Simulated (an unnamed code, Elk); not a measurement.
**Band structure of Cu**

```
Cu
1.0
     0.00000    1.80750    1.80750
     1.80750    0.00000    1.80750
     1.80750    1.80750    0.00000
Cu
1
Direct
  0.00000 0.00000 0.00000
```

The cell is COD entry 5000216, as deposited and not checked against the literature; nothing was relaxed.

Method: Elk 11.2.3 with local patches, DFT, PBE, all-electron APW+lo, Dirac cores, scalar-relativistic bands with second-variational spin-orbit coupling.

Settings: a Γ-centred 16×16×16 k mesh, Fermi–Dirac smearing of 0.0544 eV, R·Kmax = 8 on the mean sphere radius, lmax = 10, no spin polarisation; the unnamed code's LAPW agrees with Elk's plain run of this crystal in finding no gap (where the two part, Elk's levels and gaps are left out); second-variational spin–orbit splittings of p shells run somewhat low.

Points in fractions of the reciprocal vectors of this cell: Γ (0, 0, 0), X (0.5, 0, 0.5), U (0.625, 0.25, 0.625), K (0.375, 0.375, 0.75), L (0.5, 0.5, 0.5), W (0.5, 0.25, 0.75). The path joins them by straight lines in the order Γ–X–U–K–Γ–L–W–X; legs that retrace an earlier one aren't tabulated. Energies are in eV from the Fermi level.

Problem. List the levels at W between -14 and 8 eV.

Solution. -4.12 (×2), -3.55 (×2), -3.45 (×2), -2.17 (×2), -1.41 (×2), 6.15 (×2), 6.26 (×2).

Problem. List the levels at X between -14 and 8 eV.

Solution. -4.86 (×2), -4.39 (×2), -1.61 (×2), -1.48 (×2), -1.32 (×2), 1.47 (×2), 7.13 (×2).

Problem. List the levels at Γ between -14 and 8 eV.

Solution. -9.39 (×2), -3.05 (×4), -2.86 (×2), -2.11 (×4).

Problem. What is the band gap?

Solution. none: bands cross the Fermi level, a metal.

Wall times: unnamed code, 33 s on one thread of Intel Xeon Platinum 8259CL (Skylake/Cascade Lake). The hosts were shared with other jobs. The unnamed code was a development build.
